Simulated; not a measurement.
# Zr3Si2: convergence and cost

The task here is to estimate one member of a computed series from the others.

Program: an electronic-structure code. Level of theory: DFT PBE, scalar-relativistic, plane waves, PAW for the base; runs at other levels say so in their headings and inputs. These are calculated values, not measurements.

## The system as given

Symmetry: P4/mbm, No. 127, tetragonal system. The conventional cell has a = 7.103 Å, b = 7.103 Å, c = 3.714 Å, α = 90.00°, β = 90.00°, γ = 90.00°. Zr (site symmetry m2m) has 6 Si at 2.77 to 2.83 Å as nearest neighbours. Zr (site symmetry 4/m) has 4 Si at 2.82 Å and 8 Zr at 3.21 Å as nearest neighbours. Si (site symmetry m2m) has 1 Si at 2.45 Å and 8 Zr at 2.77 to 2.83 Å as nearest neighbours.

As a file:

```cif
data_structure
_symmetry_space_group_name_H-M 'P4/mbm'
_symmetry_Int_Tables_number 127
_cell_length_a 7.1028
_cell_length_b 7.1028
_cell_length_c 3.7137
_cell_angle_alpha 90.000
_cell_angle_beta 90.000
_cell_angle_gamma 90.000
_cell_volume 187.36
loop_
_atom_site_label
_atom_site_type_symbol
_atom_site_symmetry_multiplicity
_atom_site_Wyckoff_symbol
_atom_site_fract_x
_atom_site_fract_y
_atom_site_fract_z
_atom_site_occupancy
Zr1 Zr 4 h 0.17407 0.67407 0.50000 1
Zr2 Zr 2 a 0.00000 0.00000 0.00000 1
Si1 Si 4 g 0.62185 0.12185 0.00000 1
```

The structure comes from the Materials Project (structure only); it is used as listed.

The first run:

Input file input.yaml:

```yaml
crystal:
  lattice:
    - [7.10277134, 0.0, 0.0]
    - [0.0, 7.10277134, 0.0]
    - [0.0, 0.0, 3.71373656]
  atoms:
    - { symbol: Zr, position: [0.17407467, 0.67407467, 0.5] }
    - { symbol: Zr, position: [0.82592533, 0.32592533, 0.5] }
    - { symbol: Zr, position: [0.32592533, 0.17407467, 0.5] }
    - { symbol: Zr, position: [0.67407467, 0.82592533, 0.5] }
    - { symbol: Zr, position: [0.0, 0.0, 0.0] }
    - { symbol: Zr, position: [0.5, 0.5, 0.0] }
    - { symbol: Si, position: [0.62185435, 0.12185435, 0.0] }
    - { symbol: Si, position: [0.37814565, 0.87814565, 0.0] }
    - { symbol: Si, position: [0.87814565, 0.62185435, 0.0] }
    - { symbol: Si, position: [0.12185435, 0.37814565, 0.0] }
basis:
  ecutwfc: 420
kpoints:
  mp_grid: { grid: [4, 4, 6] }
hamiltonian:
  xc: pbe
scf:
  occupations: { method: gaussian, width: 0.1 }
output:
  forces: true
  stress: true
  eigenvalues: true
```

Command:

```console
$ dft run input.yaml --threads 2 --pin off --max-ram 5120MiB --backend cpu --events-out ev --progress --plain --runs-dir out
```

Among the steps run: Probe: one point at the start; The base run, for reference; Functional: LDA; Functional: PBEsol; Functional: r2SCAN.

One of the session's tables, all rows but one given; the rest of the session is left out.

It belongs to the step «The sweep of the functional side by side». 

```
functional  pressure (GPa)  largest force (eV/Å)
       PBE             0.1                 0.079
       LDA            -6.6                 0.102
    PBEsol               ?                     ?
    r2SCAN            -0.1                 0.016
```

Estimate the missing values for PBEsol.

As computed: pressure (GPa): -3.8; largest force (eV/Å): 0.103. In the column «pressure (GPa)» it lies between LDA (-6.6) and r2SCAN (-0.1).

Wall time of the runs with 10 atoms in the input, where recorded: LDA single point, 39 s; PBEsol single point, 39 s; PBE single point (4 runs), 16 to 97 s each; r2SCAN single point, 78 s; PBE single point with spin-orbit coupling, 6.8 min. They ran on 2 threads of AMD EPYC (Zen 3). This isn't a like-for-like benchmark. The hosts were shared, so the times are rough. The program was a development build.
